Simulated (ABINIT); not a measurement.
A calculation with ABINIT 10.8.3 (patched build) of YbSb (ASE script, Cartesian positions):

The input run.py:

```python
import json, os
import numpy as np
from ase.units import GPa
from ase.calculators.abinit import Abinit, AbinitProfile
from ase.io import read

atoms = read('YbSb.xyz')
atoms.set_initial_magnetic_moments([1.0, 0.0])

profile = AbinitProfile(command='abinit', pp_paths=[os.path.abspath('pseudos')])
params = dict(
    pps='pawxml', xc='PBE',
    ecut=544.2277,
    pawecutdg=1088.4554,
    kptopt=1,
    ngkpt=[8, 8, 8],
    nshiftk=1,
    shiftk=[0.0, 0.0, 0.0],
    ixc=11,
    nband=27,
    occopt=3,
    tsmear=0.05,
    nstep=100,
    tolvrs=1e-09,
    prtwf=0,
    prtden=0,
)

atoms.calc = Abinit(profile=profile, directory='run', **params)
energy = atoms.get_potential_energy()
forces = atoms.get_forces()
stress = atoms.get_stress()
print(f'energy {energy:.6f} eV')
print('forces (eV/A)')
print(np.round(forces, 5))
print('stress (GPa, Voigt, tension positive)', np.round(stress / GPa, 4))
json.dump(dict(energy=energy, forces=forces.tolist(), stress=stress.tolist(), cell=atoms.cell.tolist(), frac=atoms.get_scaled_positions(wrap=False).tolist()), open('results.json', 'w'))
```

File YbSb.xyz:

```xyz
2
Lattice="0.0000000000 2.9610000000 2.9610000000 2.9610000000 0.0000000000 2.9610000000 2.9610000000 2.9610000000 0.0000000000" Properties=species:S:1:pos:R:3 pbc="T T T"
Yb     0.0000000000      0.0000000000      0.0000000000
Sb     2.9610000000      2.9610000000      2.9610000000
```

Potentials or basis: JTH PAW PBE v2.0.

The run is started by

```console
$ python run.py
```

Task: Write the same calculation in another form: native input, structure from a POSCAR.

Result: As run:

run.abi

```
# Pseudopotentials
pp_dirpath "./"
pseudos "Yb.GGA_PBE-JTH.xml, Sb.GGA_PBE-JTH.xml"

# Structure
structure "poscar:POSCAR"
natom 2

# Plane-wave basis
ecut 20.0
pawecutdg 40.0

# k points
kptopt 1
ngkpt 8 8 8
nshiftk 1
shiftk 0.0 0.0 0.0

# Exchange and correlation
ixc 11

# Bands and occupations
nband 27
occopt 3
tsmear 0.00183747

# Spin
nsppol 2
spinat
     0.0000000000     0.0000000000     1.0000000000
     0.0000000000     0.0000000000     0.0000000000

# SCF cycle
nstep 100
tolvrs 1.0e-9

# Output
iomode 3
prtwf 0
prtden 0
prteig 0
prtebands 0
```

The input POSCAR:

```
YbSb
1.0
    0.0000000000      2.9610000000      2.9610000000
    2.9610000000      0.0000000000      2.9610000000
    2.9610000000      2.9610000000      0.0000000000
Yb Sb
1 1
Direct
    0.0000000000      0.0000000000      0.0000000000  Yb
    0.5000000000      0.5000000000      0.5000000000  Sb
```

Potentials or basis: JTH PAW PBE v2.0.

Command:

```bash
$ abinit run.abi > log 2>&1
```

Both were run:

|  | ASE script, Cartesian positions | native input, structure from a POSCAR |
| --- | --- | --- |
| Pressure | 9.8 GPa | 9.8 GPa |
| Band gap on the k mesh | none (metal or under the smearing width) | none (metal or under the smearing width) |
| Net moment | 0.00 μB per cell | 0.00 μB per cell |
| Valence electrons inside the program's atomic spheres | Yb 21.90; Sb 12.65 | Yb 21.90; Sb 12.65 |

Keys that steer only the numerical path or the files written may differ.

Caveat: small starting moments can end in a higher magnetic state in this program; spin-orbit coupling is left out, which moves the levels of the heavy elements; without U or exact exchange the f levels are misplaced, which can shift volumes.

Run times: of two timed runs behind this (PBE single point; inputs of 2 atoms), the shorter took 3.6 min of wall time and the longer 4.1 min, on one thread of Arm Neoverse V1. The hosts were shared, so the times are rough.
